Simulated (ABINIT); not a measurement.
Runs of ABINIT 10.8.3 (patched build) on ScAs. It takes space group Fm-3m (No. 225, cubic). Conventional cell: a = 5.464 Å, b = 5.464 Å, c = 5.464 Å, α = 90.00°, β = 90.00°, γ = 90.00°. As (site symmetry m-3m) has 6 Sc at 2.73 Å as nearest neighbours. Sc (site symmetry m-3m) has 6 As at 2.73 Å as nearest neighbours. 

```tsv
task	level	potentials or basis	spin	k mesh	cutoff (eV)	fine-grid cutoff	dispersion computed by	mesh quality	gap on the mesh (eV)	pressure (GPa)	V0 of scaled cells (Å³/atom)	B0 (GPa)
band structure	AM05	JTH PAW PBE v2.0	off	8 × 8 × 8	408	816.342 eV	-	not flagged	none	-2.6	-	-
equation of state	PBE+D2	JTH PAW PBE v2.0	off	8 × 8 × 8	408	816.342 eV	-	not flagged	-	-	(a)	(b)
band structure	LDA	JTH PAW LDA v2.0	SOC, no magnetisation	8 × 8 × 8	408	816.342 eV	-	not flagged	none	-5.3	-	-
band structure	PBE	PseudoDojo NC SR PBE v0.4.1 standard	off	8 × 8 × 8	1143	-	-	not flagged	none	1.0	-	-
single point	LDA	JTH PAW LDA v2.0	off	3 × 3 × 3	408	816.342 eV	-	coarse	none	-4.7	-	-
single point	LDA	JTH PAW LDA v2.0	off	10 × 10 × 10	408	816.342 eV	-	not flagged	none	(c)	-	-
equation of state	BP86+D3	JTH PAW PBE v2.0	off	8 × 8 × 8	408	816.342 eV	-	not flagged	-	-	19.87	85
```

Alike in all rows: cell as given; smearing fermi-dirac 0.05 eV.

Problem. Estimate the missing entries.

Solution. (a) 19.88; (b) 93; (c) -5.4.

Caveats: some runs use coarse meshes; the PAW data sets were made with another functional, which shifts forces and pressure a little (some runs); pressures at fixed basis lie under the slope of the energies (some runs).

A k mesh can miss the band edges, and rows without SOC leave out spin-orbit coupling on As.

A gap of «none» marks a metal or a gap under the smearing width.

Wall times with 2 atoms in the input: LDA single point (2 runs), 3.5 to 26 s each; AM05 band structure, 87 s; PBE+D2 equation of state, 87 s; BP86+D3 equation of state, 1.7 min; PBE band structure, 4.6 min; LDA band structure with spin-orbit coupling, 6.7 min. They ran on one thread of Arm Neoverse V1. Launch command: `abinit run.abi > log 2>&1`. This isn't a like-for-like benchmark. The hosts were shared, so the times are rough.
